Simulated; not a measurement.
Crystal: Zr2H2Pd.

```xyz
5
Lattice="-1.5947 1.5947 6.4227 1.5947 -1.5947 6.4227 1.5947 1.5947 -6.4227" Properties=species:S:1:pos:R:3 pbc="T T T"
Pd    0.0000    0.0000    0.0000
Zr    0.0000    0.0000    4.5811
Zr    0.0000    0.0000    8.2642
H     1.5947    0.0000    3.2113
H     0.0000    1.5947    3.2113
```

The cell comes from a database or a generator and needn't be the stable form of this composition.

Base run:

- Program: an electronic-structure code
- Functional: PBEsol
- Potentials or basis: built-in PAW
- Cutoff: 420 eV
- Density cutoff: 1680 eV
- k mesh: 12 × 12 × 12
- Occupations: fermi-dirac, width 0.05 eV
- Spin: no spin polarisation

Its results: band gap on the k mesh none (metal or under the smearing width); pressure -5.7 GPa; largest force 0.056 eV/Å.

Problem. The run is repeated on the same cell with these changes: functional from PBEsol to LDA. What comes out?

Solution. Band gap on the k mesh none (metal or under the smearing width); pressure -8.9 GPa; largest force 0.157 eV/Å.

LDA binds more tightly than PBEsol, so the same cell stands under less pressure.

Caveats: the PAW data sets come from PBE, with cores solved anew for the run's functional, which leaves a small shift of forces and pressure.

Not every run made on this cell is shown here.

Wall-clock times with 5 atoms in the input: PBEsol band structure, 15 s; LDA band structure, 18 s. They ran on 2 threads of Arm Neoverse V1. Launch command: `dft run input.yaml --threads 2 --pin off --max-ram 5632MiB --backend cpu --events-out ev --progress --plain --runs-dir out`. Each time covers all that its run computed. The hosts were shared with other jobs. The program was a development build.
